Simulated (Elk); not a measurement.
Files that Elk wrote for LaP, in atomic units. Method: Elk 11.2.3 with local patches, DFT, PBE, all-electron APW+lo, Dirac cores, scalar-relativistic bands.

```
CELL_PARAMETERS angstrom
0.00000 3.03325 3.03325
3.03325 0.00000 3.03325
3.03325 3.03325 0.00000
ATOMIC_POSITIONS crystal
La 0.00000 0.00000 0.00000
P 0.50000 0.50000 0.50000
```

Structure from Materials Project entry mp-2384 (possibly hypothetical), not relaxed further.

Numerical set-up: a Γ-centred 8×8×8 k mesh, Fermi–Dirac smearing of 0.0272 eV, R·Kmax = 8 on the mean sphere radius, lmax = 10, no spin polarisation; local orbitals for empty d or f shells were added to the species files; no run of a second program bears this one out, and levels, gaps and moments can depend on Elk's basis and start.

LINENGY.OUT

```
Species : 1 (La), atom : 1
 APW functions :
  l = 0, energy derivative = 0 :   0.1500000000    
  l = 1, energy derivative = 0 :   0.1500000000    
  l = 2, energy derivative = 0 :   0.1500000000    
  l = 3, energy derivative = 0 :   0.1500000000    
  l = 4, energy derivative = 0 :   0.1500000000    
  l = 5, energy derivative = 0 :   0.1500000000    
  l = 6, energy derivative = 0 :   0.1500000000    
  l = 7, energy derivative = 0 :   0.1500000000    
  l = 8, energy derivative = 0 :   0.1500000000    
  l = 9, energy derivative = 0 :   0.1500000000    
  l = 10, energy derivative = 0 :   0.1500000000    
 local-orbital functions :
  l.o. = 1, l = 0, energy derivative = 0 :   0.1500000000    
  l.o. = 1, l = 0, energy derivative = 1 :   0.1500000000    
  l.o. = 2, l = 1, energy derivative = 0 :   0.1500000000    
  l.o. = 2, l = 1, energy derivative = 1 :   0.1500000000    
  l.o. = 3, l = 2, energy derivative = 0 :   0.1500000000    
  l.o. = 3, l = 2, energy derivative = 1 :   0.1500000000    
  l.o. = 4, l = 0, energy derivative = 0 :   0.1500000000    
  l.o. = 4, l = 0, energy derivative = 0 :  -0.9124691609    
  l.o. = 5, l = 1, energy derivative = 0 :   0.1500000000    
  l.o. = 5, l = 1, energy derivative = 0 :  -0.2808459549    
  l.o. = 6, l = 3, energy derivative = 0 :   0.5000000000    
  l.o. = 6, l = 3, energy derivative = 1 :   0.5000000000    
  l.o. = 7, l = 3, energy derivative = 0 :   0.5000000000    
  l.o. = 7, l = 3, energy derivative = 1 :   0.5000000000    
  l.o. = 7, l = 3, energy derivative = 2 :   0.5000000000    
Species : 2 (P), atom : 1
 APW functions :
  l = 0, energy derivative = 0 :   0.1500000000    
  l = 1, energy derivative = 0 :   0.1500000000    
  l = 2, energy derivative = 0 :   0.1500000000    
  l = 3, energy derivative = 0 :   0.1500000000    
  l = 4, energy derivative = 0 :   0.1500000000    
  l = 5, energy derivative = 0 :   0.1500000000    
  l = 6, energy derivative = 0 :   0.1500000000    
  l = 7, energy derivative = 0 :   0.1500000000    
  l = 8, energy derivative = 0 :   0.1500000000    
  l = 9, energy derivative = 0 :   0.1500000000    
  l = 10, energy derivative = 0 :   0.1500000000    
 local-orbital functions :
  l.o. = 1, l = 0, energy derivative = 0 :   0.1500000000    
  l.o. = 1, l = 0, energy derivative = 1 :   0.1500000000    
  l.o. = 2, l = 1, energy derivative = 0 :   0.1500000000    
  l.o. = 2, l = 1, energy derivative = 1 :   0.1500000000    
  l.o. = 3, l = 0, energy derivative = 0 :   0.1500000000    
  l.o. = 3, l = 0, energy derivative = 0 :   0.2417729024    
  l.o. = 4, l = 2, energy derivative = 0 :   0.3000000000    
  l.o. = 4, l = 2, energy derivative = 1 :   0.3000000000    
  l.o. = 5, l = 2, energy derivative = 0 :   0.3000000000    
  l.o. = 5, l = 2, energy derivative = 1 :   0.3000000000    
  l.o. = 5, l = 2, energy derivative = 2 :   0.3000000000
```

EVALCORE.OUT

```
Species :    1 (La), atom :    1
 n =  1, l =  0, k =  1 :   -1422.410531    
 n =  2, l =  0, k =  1 :   -225.8995942    
 n =  2, l =  1, k =  1 :   -213.0070198    
 n =  2, l =  1, k =  2 :   -197.8242152    
 n =  3, l =  0, k =  1 :   -47.90136884    
 n =  3, l =  1, k =  1 :   -42.46841831    
 n =  3, l =  1, k =  2 :   -39.50914773    
 n =  3, l =  2, k =  2 :   -29.99816784    
 n =  3, l =  2, k =  3 :   -29.36508139    
 n =  4, l =  0, k =  1 :   -9.253281659    
 n =  4, l =  1, k =  1 :   -7.254768823    
 n =  4, l =  1, k =  2 :   -6.625756237    
 n =  4, l =  2, k =  2 :   -3.351155650    
 n =  4, l =  2, k =  3 :   -3.242041018    
Species :    2 (P), atom :    1
 n =  1, l =  0, k =  1 :   -76.05579380    
 n =  2, l =  0, k =  1 :   -5.872187383    
 n =  2, l =  1, k =  1 :   -4.074700891    
 n =  2, l =  1, k =  2 :   -4.041047360
```

(1) The reference level, the Fermi level, lies at 0.24978 Ha. How far below it, in eV, is the 4p1/2 level of the first atom?

Answers

(1) 204.21 eV.

Cost: the Elk run behind this (2 atoms in its input) took 82 s of wall time on one thread of Arm Neoverse N1. Command: `OMP_NUM_THREADS=1 elk`. The host was shared, so the time is rough.
